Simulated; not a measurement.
A run of the program is set up as follows.

The input input.yaml:

```yaml
crystal:
  lattice:
    - [1.593572, -2.3604228448, 0.0]
    - [1.593572, 2.3604228448, 0.0]
    - [0.0, 0.0, 4.2507215034]
  atoms:
    - { symbol: Mo, position: [0.00842, 0.004807, 0.005631] }
    - { symbol: Ti, position: [0.50073, 0.49163, 0.498879] }
hamiltonian:
  xc: pbe
  pseudopotentials: { kind: paw }
kpoints:
  mp_grid: { grid: [10, 10, 6] }
scf:
  occupations: { method: fermi_dirac, width: 0.05 }
output:
  forces: true
  stress: true
  eigenvalues: true
```

Potentials or basis: built-in PAW.

Run with:

```sh
$ dft run input.yaml --threads 2 --pin off --max-ram 5120MiB --backend cpu --events-out ev --progress --plain --runs-dir out
```

(1) What does it give for the band gap on the k mesh?

(2) Estimate the largest force.

## Answers

(1) none (metal or under the smearing width).

(2) 0.264 eV/Å.

Run time: the PBE single point behind this (2 atoms in its input) took 7.7 s (wall time) on 2 threads of Intel Xeon at 2.7 GHz, with a peak memory of 0.49 GiB. The host was shared with other jobs. The program was a development build.
